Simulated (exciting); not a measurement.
# Mn2Ge (F-43m) in exciting: further runs

The runs below take Mn2Ge through density of states, effective masses, with LDA+D2, LDA.

All numbers are computed with exciting sodium; they aren't measurements. Logs are shortened: lines on timing, memory, paths and dates and some standing lists are left out, and cuts for length are marked.

## Step 1: The crystal as given

The structure is cubic, space group F-43m (No. 216). The conventional cell has a = 5.462 Å, b = 5.462 Å, c = 5.462 Å, α = 90.00°, β = 90.00°, γ = 90.00°. Around Ge (site symmetry -43m) lie 4 Mn at 2.37 Å. Mn (site symmetry -43m) is surrounded by 4 Mn at 2.37 Å. Around Mn (site symmetry -43m) lie 4 Ge at 2.37 Å and 4 Mn at 2.37 Å.

The cell comes from a database or a generator and needn't be the stable form of this composition.

## Step 2: Density of states, LDA+D2, collinear spin, antiferromagnetic start

input.xml reads:

```xml
<input>
  <title>Mn2Ge</title>
  <structure speciespath="./" tshift="false" cartesian="true">
    <crystal scale="1.88972612463">
      <basevect>0.000000000000 3.862159256100 0.000000000000</basevect>
      <basevect>-3.153439827600 1.931079628000 1.114909343100</basevect>
      <basevect>0.000000000000 1.931079628000 3.344728029200</basevect>
    </crystal>
    <species speciesfile="Ge.xml" rmt="2">
      <atom coord="-4.469353218488 10.947634865434 6.320619936595" bfcmt="0 0 0"/>
    </species>
    <species speciesfile="Mn.xml" rmt="2">
      <atom coord="-1.489784406163 3.649211621811 2.106873312198" bfcmt="0 0 -8"/>
      <atom coord="0.000000000000 0.000000000000 0.000000000000" bfcmt="0 0 8"/>
    </species>
  </structure>
  <groundstate do="fromscratch" ngridk="4 4 4" rgkmax="8" gmaxvr="14" lmaxapw="10" lmaxmat="10" lmaxvr="8" xctype="LDA_PW" stype="Fermi Dirac" swidth="0.00499791" nempty="32" ValenceRelativity="iora*" epsengy="1e-05" epspot="0.001" maxscl="90" outputlevel="normal" fracinr="0.01">
    <spin reducebf="0.5"/>
  </groundstate>
  <properties>
    <dos nwdos="300" winddos="-0.4 0.4" inttype="tetra" ngrdos="100" nsmdos="2" lmirep="true"/>
    <DFTD2/>
  </properties>
</input>
```

Potentials or basis: all-electron LAPW+lo, shipped species files, valence relativity iora*.

The run is started by

```
OMP_NUM_THREADS=1 exciting_smp
```

INFO.OUT:

```text
================================================================================
EXCITING SODIUM started
[... 10 lines left out ...]

 Lattice vectors (cartesian) :
      0.0000000000      7.2984232437      0.0000000000
     -5.9591376247      3.6492116218      2.1068733123
      0.0000000000      3.6492116218      6.3206199366

 Reciprocal lattice vectors (cartesian) :
      0.3514594282      0.8608962645     -0.4970386900
     -1.0543782847      0.0000000000      0.0000000000
      0.3514594283     -0.0000000000      0.9940773801

 Unit cell volume                           :     274.8983525238
 Brillouin zone volume                      :       0.9023343034

 Species :    1 (Ge)
     parameters loaded from                 :    Ge.xml
     name                                   :    germanium
     nuclear charge                         :     -32.00000000
     electronic charge                      :      32.00000000
     atomic mass                            :  132359.93290000
     muffin-tin radius                      :       2.00000000
     # of radial points in muffin-tin       :     350

     atomic positions (cartesian) :
       1 :  -4.46935322 10.94763487  6.32061994

     magnetic fields (cartesian) :
       1 :   0.00000000  0.00000000  0.00000000

 Species :    2 (Mn)
     parameters loaded from                 :    Mn.xml
     name                                   :    manganese
     nuclear charge                         :     -25.00000000
     electronic charge                      :      25.00000000
     atomic mass                            :  100145.93690000
     muffin-tin radius                      :       2.00000000
     # of radial points in muffin-tin       :     350

     atomic positions (cartesian) :
       1 :  -1.48978441  3.64921162  2.10687331
       2 :   0.00000000  0.00000000  0.00000000

     magnetic fields (cartesian) :
       1 :   0.00000000  0.00000000 -8.00000000
       2 :   0.00000000  0.00000000  8.00000000

 Total number of atoms per unit cell        :       3

 Spin treatment                             :    spin-polarised
 Global magnetic field (cartesian) :        0.00000000   0.00000000   0.00000000
 collinear magnetisation in z-direction

 Number of Bravais lattice symmetries       :      48
 Number of crystal symmetries               :      24

 k-point grid                               :       4    4    4
 Total number of k-points                   :      10
 k-point set is reduced with crystal symmetries

 R^MT_min * |G+k|_max (rgkmax)              :       8.00000000
 Species with R^MT_min                      :       1 (Ge)
 Maximum |G+k| for APW functions            :       4.00000000
 Maximum |G| for potential and density      :      14.00000000

 G-vector grid sizes                        :      36    36    36
 Total number of G-vectors                  :   12675

 Maximum angular momentum used for
     APW functions                          :      10
     computing H and O matrix elements      :      10
     potential and density                  :       8
     inner part of muffin-tin               :       2

 Total nuclear charge                       :     -82.00000000
 Total electronic charge                    :      82.00000000
 Total core charge                          :      38.00000000
 Total valence charge                       :      44.00000000

 Number of empty states                     :      32
 Total number of valence states             :     110

 Maximum Hamiltonian size                   :     347
 Maximum number of plane-waves              :     307
 Total number of local-orbitals             :      40

 Exchange-correlation type                  :       3
     Perdew-Wang, Phys. Rev. B 45, 13244 (1992)

 Smearing scheme                            :    Fermi-Dirac
 Smearing width                             :       0.00499791

 Using multisecant Broyden potential mixing
[... 16 lines left out ...]
+ SCF iteration number :    1                                                  +
++++++++++++++++++++++++++++++++++++++++++++++++++++++++++++++++++++++++++++++++
 Total energy                               :     -4405.47814144
 _______________________________________________________________
 Fermi energy                               :         0.33543159
 Kinetic energy                             :      4481.48839532
 Coulomb energy                             :     -8709.90497377
 Exchange energy                            :      -169.93936801
 Correlation energy                         :        -7.12219499
 No external B-field energy in total energy

 DOS at Fermi energy (states/Ha/cell)       :        50.76711388

 Electron charges :
     core                                   :        38.00000000
     core leakage                           :         0.00343563
     valence                                :        44.00000000
     interstitial                           :         6.16385799
     charge in muffin-tin spheres :
                  atom     1    Ge          :        29.49883038
                  atom     2    Mn          :        22.47638458
                  atom     3    Mn          :        23.86092706
     total charge in muffin-tins            :        75.83614201
     total charge                           :        82.00000000

 Moments :
     interstitial                           :        -0.00829603
     moment in muffin-tin spheres :
                  atom     1    Ge          :        -0.02204999
                  atom     2    Mn          :         1.32249719
                  atom     3    Mn          :        -1.20706697
     total moment in muffin-tins            :         0.09338022
     total moment                           :         0.08508420
[... 327 lines left out ...]
 Electron charges :
     core                                   :        38.00000000
     core leakage                           :         0.00330072
     valence                                :        44.00000000
     interstitial                           :         6.22282431
     charge in muffin-tin spheres :
                  atom     1    Ge          :        29.63017546
                  atom     2    Mn          :        22.98982643
                  atom     3    Mn          :        23.15717380
     total charge in muffin-tins            :        75.77717569
     total charge                           :        82.00000000

 Moments :
     interstitial                           :        -0.02425711
     moment in muffin-tin spheres :
                  atom     1    Ge          :        -0.00932404
                  atom     2    Mn          :         0.64623438
                  atom     3    Mn          :        -0.61145116
     total moment in muffin-tins            :         0.02545919
     total moment                           :         0.00120208

 RMS change in effective potential (target) :  0.955209E-04  ( 0.100000E-02)
 Absolute change in total energy   (target) :  0.561401E-01  ( 0.100000E-04)
 Charge distance                   (target) :  0.819018E-04  ( 0.100000E-04)

++++++++++++++++++++++++++++++++++++++++++++++++++++++++++++++++++++++++++++++++
[... 7 further cycles ...]
+ SCF iteration number :   18                                                  +
++++++++++++++++++++++++++++++++++++++++++++++++++++++++++++++++++++++++++++++++
 Total energy                               :     -4409.26341749
 _______________________________________________________________
 Fermi energy                               :         0.33379381
 Kinetic energy                             :      4480.26011705
 Coulomb energy                             :     -8712.39470289
 Exchange energy                            :      -170.00390800
 Correlation energy                         :        -7.12492365
 No external B-field energy in total energy

 DOS at Fermi energy (states/Ha/cell)       :        54.27656557

 Electron charges :
     core                                   :        38.00000000
     core leakage                           :         0.00330141
     valence                                :        44.00000000
     interstitial                           :         6.22076558
     charge in muffin-tin spheres :
                  atom     1    Ge          :        29.63294989
                  atom     2    Mn          :        22.99024947
                  atom     3    Mn          :        23.15603506
     total charge in muffin-tins            :        75.77923442
     total charge                           :        82.00000000

 Moments :
     interstitial                           :        -0.03599496
     moment in muffin-tin spheres :
                  atom     1    Ge          :        -0.01376833
                  atom     2    Mn          :         0.95274942
                  atom     3    Mn          :        -0.90421788
     total moment in muffin-tins            :         0.03476321
     total moment                           :        -0.00123175
[... 331 lines left out ...]
 Electron charges :
     core                                   :        38.00000000
     core leakage                           :         0.00330141
     valence                                :        44.00000000
     interstitial                           :         6.22082437
     charge in muffin-tin spheres :
                  atom     1    Ge          :        29.63292293
                  atom     2    Mn          :        22.99046535
                  atom     3    Mn          :        23.15578734
     total charge in muffin-tins            :        75.77917563
     total charge                           :        82.00000000

 Moments :
     interstitial                           :        -0.03585626
     moment in muffin-tin spheres :
                  atom     1    Ge          :        -0.01368969
                  atom     2    Mn          :         0.94992381
                  atom     3    Mn          :        -0.90205968
     total moment in muffin-tins            :         0.03417445
     total moment                           :        -0.00168182

 RMS change in effective potential (target) :  0.220638E-07  ( 0.100000E-02)
 Absolute change in total energy   (target) :  0.801420E-05  ( 0.100000E-04)
 Charge distance                   (target) :  0.252497E-07  ( 0.100000E-04)

++++++++++++++++++++++++++++++++++++++++++++++++++++++++++++++++++++++++++++++++
| Convergency criteria checked for the last 2 iterations                       +
| Convergence targets achieved. Performing final SCF iteration                 +
++++++++++++++++++++++++++++++++++++++++++++++++++++++++++++++++++++++++++++++++
 Total energy                               :     -4409.26111441
 _______________________________________________________________
 Fermi energy                               :         0.33379394
 Kinetic energy                             :      4480.26090696
 Coulomb energy                             :     -8712.39338471
 Exchange energy                            :      -170.00369946
 Correlation energy                         :        -7.12493720
 No external B-field energy in total energy

 DOS at Fermi energy (states/Ha/cell)       :        54.32066992

 Electron charges :
     core                                   :        38.00000000
     core leakage                           :         0.00330141
     valence                                :        44.00000000
     interstitial                           :         6.22082466
     charge in muffin-tin spheres :
                  atom     1    Ge          :        29.63292288
                  atom     2    Mn          :        22.99046545
                  atom     3    Mn          :        23.15578701
     total charge in muffin-tins            :        75.77917534
     total charge                           :        82.00000000

 Moments :
     interstitial                           :        -0.03585603
     moment in muffin-tin spheres :
                  atom     1    Ge          :        -0.01368959
                  atom     2    Mn          :         0.94991677
                  atom     3    Mn          :        -0.90205323
     total moment in muffin-tins            :         0.03417395
     total moment                           :        -0.00168207

++++++++++++++++++++++++++++++++++++++++++++++++++++++++++++++++++++++++++++++++
[... 9 lines left out ...]
| EXCITING SODIUM stopped                                                      =
================================================================================
```

Wall time 4.6 min (1 thread of AMD EPYC 7R43 (Zen 3), shared host); peak memory 0.21 GiB.

The run converged, but some of its settings lie outside the range that counts as converged (typed here: epspot = 0.001; fracinr = 0.01), so its numbers aren't taken as properties of the crystal.

What came out:

```yaml
Band_gap_on_the_k_mesh: none (metal or under the smearing width)
Net_moment: 0.00 μB per cell
Site_moments: Ge -0.01; Mn +0.95, -0.90 μB
All_electrons_inside_the_program's_atomic_spheres: Ge 29.63; Mn 22.99, 23.16 (radii Ge 2.0, Mn 2.0 bohr)
Dispersion_energy_per_atom: -0.413 eV
Density_of_states_at_the_Fermi_level: 2.00 states/eV per cell
```

Caveat: the k mesh is coarse (spacing up to 0.50 Å⁻¹), so the values aren't converged; the dispersion energy is computed afterwards and isn't part of the total energy; the tetrahedron DOS on this energy grid can lose part of the weight of narrow d or f bands.

(Continued in part 2 of 2.)
